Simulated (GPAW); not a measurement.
Write an ASE script for GPAW 26.7.0 that does the following.

| Item | Value |
| --- | --- |
| Task | relaxation of cell and atoms |
| Functional | PBEsol |
| Potentials or basis | PAW data sets generated in the run's folder for this functional |
| Cutoff | 600 eV |
| Basis | pw |
| k mesh | 7 × 4 × 4 |
| Occupations | fermi-dirac, width 0.05 eV |
| Spin | no spin polarisation |
| Maxiter | 150 |
| Optimizer | BFGS |
| Fmax | 0.02 eV/Å |
| Max steps | 60 |
| Convergence | density=1e-05 forces=0.0001 |

TiAl3:

```
Ti Al
1.0
     2.83968    0.00000    0.00000
     0.00000    4.68126    0.00000
     0.00000    0.00000    4.90074
Ti Al
1 3
Direct
  0.00000 0.50000 0.16592
  0.00000 0.00000 0.83590
  0.50000 0.00000 0.33091
  0.50000 0.50000 0.66727
```

The cell comes from a database or a generator and needn't be the stable form of this composition.

One way to write it, as run:

run.py

```python
from ase import Atoms
from ase.filters import FrechetCellFilter
from ase.io import write
from ase.optimize import BFGS
from gpaw import GPAW, PW, setup_paths

setup_paths.insert(0, '.')

atoms = Atoms(['Ti', 'Al', 'Al', 'Al'],
              cell=[[2.839677, 0.0, 0.0],
                    [0.0, 4.681264, 0.0],
                    [0.0, 0.0, 4.900742]],
              scaled_positions=[[0.0, 0.5, 0.165916],
                                [0.0, 0.0, 0.8359],
                                [0.5, 0.0, 0.330912],
                                [0.5, 0.5, 0.667271]],
              pbc=True)

calc = GPAW(mode=PW(600),
            xc='PBEsol',
            kpts={'size': (7, 4, 4), 'gamma': True},
            occupations={'name': 'fermi-dirac', 'width': 0.05},
            nbands=23,
            convergence={'density': 1e-05, 'forces': 0.0001},
            maxiter=150,
            txt='gpaw.txt')
atoms.calc = calc
opt = BFGS(FrechetCellFilter(atoms), trajectory='relax.traj', logfile='-')
done = opt.run(fmax=0.02, steps=60)
calc.write('gs.gpw')
write('result.traj', atoms)
print('Converged:', done)
print('Cell:', atoms.cell.cellpar().round(4))
print('Volume:', round(atoms.get_volume(), 4))
print(atoms.get_scaled_positions().round(5))
```

Potentials or basis: PAW data sets generated in the run's folder for this functional, pw.

The run is started by

```console
$ gpaw-setup -f PBEsol Al Ti
$ OMP_NUM_THREADS=1 python run.py
```

It gave:

The relaxed volume is 15.87 Å³/atom. The relaxed cell is a = 2.848 Å, b = 4.583 Å, c = 4.864 Å, α = 90.00°, β = 90.00°, γ = 90.00° and the space group after relaxing (to 0.05 Å) is Pmm2 (No. 25). The energy gained by relaxing is 4.7 meV/atom, the ionic steps are 9 and the pressure after relaxing is 0.1 GPa. The largest force after relaxing is 0.019 eV/Å and the band gap on the k mesh is none (metal or under the smearing width).

Caveat: the real-space grid changes only in steps as the cell moves.

Run time: 4.5 min on 1 thread of Arm Neoverse V1 (shared host), peak memory 0.32 GiB.
